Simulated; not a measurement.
Here are 2 structures of Li2O, each relaxed with r2SCAN (a PAW code). No spin polarisation and no zero-point or thermal motion.

- antifluorite: it is cubic, Fm-3m (No. 225); a = 4.573 Å in the conventional setting, 7.97 Å³ an atom. Around O lie 8 Li at 1.98 Å; around Li lie 4 O at 1.98 Å.
- database Pnma (12 atoms): the symmetry is Pnma (No. 62, orthorhombic); a = 5.054 Å, b = 3.090 Å, c = 5.812 Å in the conventional setting, 7.56 Å³ an atom. Li has 3 O at 1.94–2.07 Å; Li has 4 O at 1.94–1.96 Å; O has 7 Li at 1.94–2.07 Å.

Problem. Which is lowest in energy with r2SCAN, and by how much?

Solution. Among these cells the lowest with r2SCAN is antifluorite, 89 meV an atom below the next, database Pnma (12 atoms). Other structures, not computed here, could lie lower.

Problem. Does the order change among the functionals that relaxed these cells?

Solution. Not for the lowest cell. PBEsol, PBE agree on the lowest cell. PBEsol: antifluorite 0, database Pnma (12 atoms) 79 meV an atom. PBE: antifluorite 0, database Pnma (12 atoms) 87 meV an atom.

Problem. What gaps does HSE06 give on these cells?

Solution. antifluorite: 6.65 i (Γ → X); database Pnma (12 atoms): 7.49 d (Γ) (eV; d direct, i indirect).

Problem. What gaps does PBE give on these cells?

Solution. antifluorite: 5.05 i (Γ → X); database Pnma (12 atoms): 5.78 d (Γ) (eV; d direct, i indirect).

The meshes of the hybrids are coarse, so their gaps aren't converged to the digits shown.

Timing: 19 timed runs behind this (inputs of 3 to 12 atoms) took 0.53 s to 2 min of wall time each (median 5.5 s), on 2 to 4 threads of various AMD EPYC and Arm Neoverse processors, plus one NVIDIA H100 GPU for 7 of the runs. The hosts were shared with other jobs. The program was a development build.
